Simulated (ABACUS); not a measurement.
# MgSi (Cmcm) in ABACUS: equation of state

Aim: energy against volume of MgSi in PBEsol, for its equilibrium volume and stiffness.

All numbers are computed with ABACUS 3.10.1; they aren't measurements. Logs are shortened: lines on timing, memory, paths and dates and some standing lists are left out, and cuts for length are marked.

### 1 The structure

The structure is orthorhombic, space group Cmcm (No. 63). Conventional cell: a = 3.005 Å, b = 10.852 Å, c = 4.340 Å, α = 90.00°, β = 90.00°, γ = 90.00°. Si (site symmetry m2m) has 4 Si at 2.66 to 3.01 Å and 7 Mg at 2.83 to 3.00 Å as nearest neighbours. Mg (site symmetry m2m) has 7 Si at 2.83 to 3.00 Å and 6 Mg at 3.01 to 3.18 Å as nearest neighbours.

The cell comes from a database or a generator and needn't be the stable form of this composition.

### 2 Equation of state, PBEsol, 16.63 Å³/atom (volume scaled by 0.94)

INPUT reads:

```
INPUT_PARAMETERS
suffix              MgSi
calculation         scf
basis_type          pw
pseudo_dir          ./
symmetry            1
dft_functional      pbesol
ecutwfc             84
pseudo_rcut         7
nspin               1
nbands              18
ks_solver           dav
smearing_method     fd
smearing_sigma      0.00367493
scf_thr             1e-08
scf_nmax            100
mixing_type         broyden
mixing_beta         0.7
cal_force           1
cal_stress          1
kpar                4
```

STRU reads:

```
ATOMIC_SPECIES
Si 28.0850 Si.upf
Mg 24.3050 Mg.upf

LATTICE_CONSTANT
1.8897261246

LATTICE_VECTORS
1.4718398834 -5.3152498993 0.0000000000
1.4718398834 5.3152498993 0.0000000000
0.0000000000 0.0000000000 4.2515780782

ATOMIC_POSITIONS
Direct

Si
0.0
2
0.5706380000 0.4293620000 0.7500000000 1 1 1
0.4293620000 0.5706380000 0.2500000000 1 1 1

Mg
0.0
2
0.1683810000 0.8316190000 0.2500000000 1 1 1
0.8316190000 0.1683810000 0.7500000000 1 1 1
```

KPT reads:

```
K_POINTS
0
Gamma
9 9 6 0 0 0
```

Potentials or basis: PseudoDojo NC SR 0.4.1 PBEsol standard, plane waves.

Run with:

```
$ OMP_NUM_THREADS=1 mpirun -np 4 abacus > log
```

running log:

```text
ABACUS v3.10.1

               Atomic-orbital Based Ab-initio Computation at UStc

 ------------------------------------------------------------------------------------

 READING GENERAL INFORMATION
                           global_out_dir = OUT.MgSi/
                           global_in_card = INPUT
                               pseudo_dir = ./
                              orbital_dir =
                                    DSIZE = 4
                                    GSIZE = 1

 READING UNITCELL INFORMATION
                                    ntype = 2
                  lattice constant (Bohr) = 1.88973
              lattice constant (Angstrom) = 1

 READING ATOM TYPE 1
                               atom label = Si
                      L=0, number of zeta = 1
                      L=1, number of zeta = 1
                      L=2, number of zeta = 1
             number of atom for this type = 2

 READING ATOM TYPE 2
                               atom label = Mg
                      L=0, number of zeta = 1
                      L=1, number of zeta = 1
                      L=2, number of zeta = 1
             number of atom for this type = 2

                        TOTAL ATOM NUMBER = 4
DIRECT COORDINATES
    atom                   x                   y                   z     mag                  vx                  vy                  vz
taud_Si1            0.5706380000        0.4293620000        0.7500000000  0.0000        0.0000000000        0.0000000000        0.0000000000
taud_Si2            0.4293620000        0.5706380000        0.2500000000  0.0000        0.0000000000        0.0000000000        0.0000000000
taud_Mg1            0.1683810000        0.8316190000        0.2500000000  0.0000        0.0000000000        0.0000000000        0.0000000000
taud_Mg2            0.8316190000        0.1683810000        0.7500000000  0.0000        0.0000000000        0.0000000000        0.0000000000

                          Volume (Bohr^3) = 448.912
                             Volume (A^3) = 66.5218

 Lattice vectors: (Cartesian coordinate: in unit of a_0)
             +1.47184            -5.31525                  +0
             +1.47184            +5.31525                  +0
                   +0                  +0            +4.25158
 Reciprocal vectors: (Cartesian coordinate: in unit of 2 pi/a_0)
            +0.339711           -0.094069                  +0
            +0.339711           +0.094069                  -0
                   -0                  -0           +0.235207
 The esolver type has been set to : ksdft_pw

                PAO radial cut off (Bohr) = 7

 Read in pseudopotential file is Si.upf
                     pseudopotential type = NC
          exchange-correlation functional = PBESOL
                 nonlocal core correction = 1
                        valence electrons = 4
                                     lmax = 2
                           number of zeta = 2
                     number of projectors = 6
                           L of projector = 0
[... 5 lines left out ...]
                PAO radial cut off (Bohr) = 7

 Read in pseudopotential file is Mg.upf
                     pseudopotential type = NC
          exchange-correlation functional = PBESOL
                 nonlocal core correction = 0
                        valence electrons = 10
                                     lmax = 1
                           number of zeta = 3
                     number of projectors = 4
                           L of projector = 0
                           L of projector = 0
                           L of projector = 1
                           L of projector = 1
     initial pseudo atomic orbital number = 18

 SETUP THE ELECTRONS NUMBER
            electron number of element Si = 4
      total electron number of element Si = 8
            electron number of element Mg = 10
      total electron number of element Mg = 20
            AUTOSET number of electrons:  = 28
                           occupied bands = 14
                                   NBANDS = 18
                                   NLOCAL = 36

%%%%%%%%%%%%%%%%%%%%%%%%%%%%%%%%%%%%%%%%%%%%%%%%%%%%%%%%%%%%%%%%%%%%%%%%%%%%%%%%%%%%%%%%%%%%%%%%%%%%%%%%%%
 Warning: the number of valence electrons in pseudopotential > 2 for Mg: [Ne] 3s2
 Pseudopotentials with additional electrons can yield (more) accurate outcomes, but may be less efficient.
 If you're confident that your chosen pseudopotential is appropriate, you can safely ignore this warning.
%%%%%%%%%%%%%%%%%%%%%%%%%%%%%%%%%%%%%%%%%%%%%%%%%%%%%%%%%%%%%%%%%%%%%%%%%%%%%%%%%%%%%%%%%%%%%%%%%%%%%%%%%%

 SETUP THE PLANE WAVE BASIS
 energy cutoff for charge/potential (unit:Ry) = 336
            fft grid for charge/potential = [ 64, 64, 48 ]
                        fft grid division = [ 1, 1, 1 ]
        big fft grid for charge/potential = [ 64, 64, 48 ]
                                     nbxx = 196608
                                     nrxx = 196608

 SETUP PLANE WAVES FOR CHARGE/POTENTIAL
                    number of plane waves = 46717
[... 72 lines left out ...]
                     BRAVAIS LATTICE NAME = 11. Orthorhombic C (base-centered)
                                    ibrav = 11
                       right hand lattice = 1
(for k-lattice: )
                             BRAVAIS TYPE = 11
                     BRAVAIS LATTICE NAME = 11. Orthorhombic C (base-centered)
                                    ibrav = 11
                       right hand lattice = 1
                        ROTATION MATRICES = 8
                               nkstot_ibz = 100
K-POINTS REDUCTION ACCORDING TO SYMMETRY
     IBZ    DIRECT_X    DIRECT_Y    DIRECT_Z  WEIGHT  ibz2bz
       1  0.00000000  0.00000000  0.00000000  0.0021       0
       2  0.11111111  0.00000000  0.00000000  0.0082       1
       3  0.22222222  0.00000000  0.00000000  0.0082       2
       4  0.33333333  0.00000000  0.00000000  0.0082       3
       5  0.44444444  0.00000000  0.00000000  0.0082       4
       6  0.11111111  0.11111111  0.00000000  0.0041      10
[... 22 lines left out ...]
      29  0.33333333  0.00000000  0.16666667  0.0165      84
      30  0.44444444  0.00000000  0.16666667  0.0165      85
[... 70 further k points ...]

                               nkstot now = 100
[... K-POINTS DIRECT COORDINATES: 100 rows ...]

           k-point number in this process = 25
       minimum distributed K point number = 25
[... stars of the k points ...]

[... K-POINTS CARTESIAN COORDINATES: 25 rows ...]

[... K-POINTS DIRECT COORDINATES: 25 rows ...]

 SETUP PLANE WAVES FOR WAVE FUNCTIONS
     energy cutoff for wavefunc (unit:Ry) = 84
              fft grid for wave functions = [ 64, 64, 48 ]
                    number of plane waves = 7935
                         number of sticks = 453

 PARALLEL PW FOR WAVE FUNCTIONS
     PROC   COLUMNS(POT)             PW
        1            453           7935
 --------------- sum -------------------
        1            453           7935

 SETUP NONLOCAL PSEUDOPOTENTIALS IN PLANE WAVE BASIS
 Si non-local projectors:
 projector 1 L=0
 projector 2 L=0
 projector 3 L=1
 projector 4 L=1
 projector 5 L=2
 projector 6 L=2
 Mg non-local projectors:
 projector 1 L=0
 projector 2 L=0
 projector 3 L=1
 projector 4 L=1
      TOTAL NUMBER OF NONLOCAL PROJECTORS = 52

 Init Non-Local PseudoPotential table :
 Init Non-Local-Pseudopotential done.

                                     npwx = 5858

 Make real space PAO into reciprocal space.
       max mesh points in Pseudopotential = 701
     dq(describe PAO in reciprocal space) = 0.01
                                    max q = 1104

 number of pseudo atomic orbitals for Si is 2
WARNING: norm of atomic wavefunction # 1 of atomic type Si is 0.999877, renormalized
WARNING: norm of atomic wavefunction # 2 of atomic type Si is 0.99628, renormalized

 number of pseudo atomic orbitals for Mg is 3
WARNING: norm of atomic wavefunction # 3 of atomic type Mg is 0.994389, renormalized

 -------------------------------------------
 SELF-CONSISTENT
 -------------------------------------------
                                 init_chg = atomic

 PW ALGORITHM --------------- ION=   1  ELEC=   1--------------------------------

 Notice: Threshold on eigenvalues was too large.
 hsover_error=0.28 > DRHO=0.0669428
 Origin diag ethr = 0.01
 New diag ethr = 0.000239081

 Density error is 0.0686199202012
                          Error Threshold = 0.000239081300763
----------------------------------------------------------
     Energy           Rydberg                 eV
----------------------------------------------------------
 E_KohnSham     -254.1161387712      -3457.4274410468
 E_Harris       -256.9151720930      -3495.5102431151
 E_Fermi        0.6313809149         8.5903780510
----------------------------------------------------------
[... 51 lines left out ...]
 Density error is 9.31023052695e-09
                          Error Threshold = 9.25493089635e-10
----------------------------------------------------------
     Energy           Rydberg                 eV
----------------------------------------------------------
 E_KohnSham     -254.1286740630      -3457.5979924416
 E_KS(sigma->0) -254.1281778190      -3457.5912406954
 E_Harris       -254.1284153841      -3457.5944729349
 E_band         -46.0687882226       -626.7980197824
 E_one_elec     -178.5612345806      -2429.4502322115
 E_Hartree      89.9359684684        1223.6416263189
 E_xc           -37.4770853542       -509.9019052496
 E_Ewald        -128.0253301085      -1741.8739778070
 E_entropy(-TS) -0.0009924880        -0.0135034924
 E_descf        0.0000000000         0.0000000000
 E_exx          0.0000000000         0.0000000000
 E_Fermi        0.6361102687         8.6547242107
----------------------------------------------------------

 charge density convergence is achieved
 final etot is -3457.5979924 eV
 EFERMI = 8.6547242107 eV

 STATE ENERGY(eV) AND OCCUPATIONS    NSPIN == 1
 1/25 kpoint (Cartesian) = 0.0000 0.0000 0.0000 (5811 pws)
       1       -66.9189     0.00411523
       2       -66.9160     0.00411523
       3       -33.8984     0.00411523
       4       -33.8968     0.00411523
       5       -33.8850     0.00411523
       6       -33.8823     0.00411523
[... 98 lines left out ...]
       5       -33.8943     0.00823045
       6       -33.8896     0.00823045
[... 10 lines left out ...]
      17        11.8727    9.21437e-31
      18        11.9850    9.75890e-32

[... levels at 19 further k points ...]

------------------------------------------------------------------------------------------
 TOTAL-FORCE (eV/Angstrom)
------------------------------------------------------------------------------------------
                       Si1         0.0000000000         0.1673722447         0.0000000000
                       Si2         0.0000000000        -0.1673722447         0.0000000000
                       Mg1         0.0000000000         0.1117548830         0.0000000000
                       Mg2         0.0000000000        -0.1117548830         0.0000000000
------------------------------------------------------------------------------------------

----------------------------------------------------------------
 TOTAL-STRESS (KBAR)
----------------------------------------------------------------
        13.1389676290         0.0000000000         0.0000000000
         0.0000000000        28.5079896997         0.0000000000
         0.0000000000         0.0000000000        41.9250408765
----------------------------------------------------------------
 TOTAL-PRESSURE: 27.857333 KBAR

 --------------------------------------------
 !FINAL_ETOT_IS -3457.5979924416083122 eV
 --------------------------------------------
```

It took 56 s on 4 MPI ranks of Intel Xeon Platinum 8375C at 2.90GHz (Ice Lake), shared host; peak memory 0.68 GiB.

What came out:

* Free energy: -3457.5980 eV
* Pressure: 2.8 GPa
* Largest force: 0.167 eV/Å
* Band gap on the k mesh: none (metal or under the smearing width)

### 3 Equation of state, PBEsol, 16.98 Å³/atom (volume scaled by 0.96)

INPUT is that of step 2.

Changes to STRU since step 2:

```diff
@@ -8,5 +8,5 @@
 LATTICE_VECTORS
-1.4718398834 -5.3152498993 0.0000000000
-1.4718398834 5.3152498993 0.0000000000
-0.0000000000 0.0000000000 4.2515780782
+1.4822052945 -5.3526824699 0.0000000000
+1.4822052945 5.3526824699 0.0000000000
+0.0000000000 0.0000000000 4.2815197553
```

KPT is that of step 2.

Potentials or basis: PseudoDojo NC SR 0.4.1 PBEsol standard, plane waves.

Run with:

```
$ OMP_NUM_THREADS=1 mpirun -np 4 abacus > log
```

It took 75 s on 4 MPI ranks of Intel Xeon Platinum 8375C at 2.90GHz (Ice Lake), shared host; peak memory 0.68 GiB.

It converged, with:

* Free energy: -3457.6158 eV
* Pressure: 1.2 GPa
* Largest force: 0.166 eV/Å
* Band gap on the k mesh: none (metal or under the smearing width)

(Continued in part 2 of 2.)
